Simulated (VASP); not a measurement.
# BW under changes of volume

One of the cells (10.584 Å³/atom); the others are scaled copies at fixed shape and fractional positions:

```
CELL_PARAMETERS angstrom
1.59138 -4.26920 0.00000
1.59138 4.26920 0.00000
0.00000 0.00000 3.11562
ATOMIC_POSITIONS crystal
W 0.14461 0.85539 0.25000
W 0.85539 0.14461 0.75000
B 0.43898 0.56102 0.25000
B 0.56102 0.43898 0.75000
```

The cell comes from a database or a generator and needn't be the stable form of this composition.

| Quantity | Value |
| --- | --- |
| Program | VASP 6.6.1 |
| Functional | PBEsol |
| Potentials or basis | VASP PAW PBE potentials, release 64 (W_sv, B) |
| Cutoff | 520 eV |
| k mesh | 9 × 9 × 9 |
| Occupations | fermi-dirac, width 0.05 eV |
| Spin | no spin polarisation |

```csv
volume (Å³/atom),energy over the lowest point (meV/atom),pressure (GPa),largest force (eV/Å)
9.754,32.81,21.5,0.222
9.961,10.82,12.4,0.152
10.169,0.00,4.2,0.087
10.584,?,?,?
10.791,24.00,-15.7,0.086
10.999,47.81,-21.1,0.137
```

What does the run at 10.584 Å³/atom give?

Energy over the lowest point 7.53 meV/atom; pressure -9.8 GPa; largest force 0.032 eV/Å.

Worked out: A Birch-Murnaghan fit of order 3 (a polynomial in V^(-2/3)) to the other rows has its minimum at 10.29 Å³/atom with B0 = V·E''(V) = 362 GPa and B' = 4.3 at fixed shape and positions, which overstates the stiffness. It gives 7.60 meV/atom at 10.584 Å³/atom, against the run's 7.53, and -dE/dV = -9.7 GPa, against -9.8.

Energies are extrapolated to zero smearing.

Caveats: the PAW data sets were made with another functional, which shifts forces and pressure a little.

Time and hardware: 6 timed runs behind this (PBEsol equation of state; inputs of 4 atoms) took 62 to 64 s of wall time each (median 63 s), on one MPI rank of AMD EPYC 9R45 (Zen 5). Launch command: `mpirun -np 1 vasp_std > vasp.out`. The hosts were shared with other jobs, which can slow a run.
